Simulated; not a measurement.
Input and command of a plane-wave DFT calculation:

```yaml
crystal:
  lattice:
    - [0.0, 3.9299877446, 3.9299877446]
    - [3.9299877446, 0.0, 3.9299877446]
    - [3.9299877446, 3.9299877446, 0.0]
  atoms:
    - { symbol: Na, position: [0.5, 0.5, 0.5] }
    - { symbol: Na, position: [0.75, 0.75, 0.75] }
    - { symbol: Au, position: [0.125, 0.125, 0.125] }
    - { symbol: Au, position: [0.625, 0.125, 0.125] }
    - { symbol: Au, position: [0.125, 0.125, 0.625] }
    - { symbol: Au, position: [0.125, 0.625, 0.125] }
basis:
  ecutwfc: 420
kpoints:
  mp_grid: { grid: [8, 8, 8] }
hamiltonian:
  xc: pbe
scf:
  occupations: { method: gaussian, width: 0.1 }
output:
  forces: true
  stress: true
  eigenvalues: true
```

```bash
dft run input.yaml --threads 1 --pin off --max-ram 2560MiB --backend cpu --events-out ev --progress --plain --runs-dir out
```

Processor: Arm Neoverse V2, 1 thread, on a host shared with other jobs.

Q: Estimate time, memory and problem size.

A: About 8.5 s on 1 thread of Arm Neoverse V2 (shared host), peak memory 0.44 GiB. It solves 57 bands at 29 k points (the mesh reduced by the symmetry that the task leaves, which can be less than the crystal's) with about 2421 plane waves, in 6 SCF iterations.
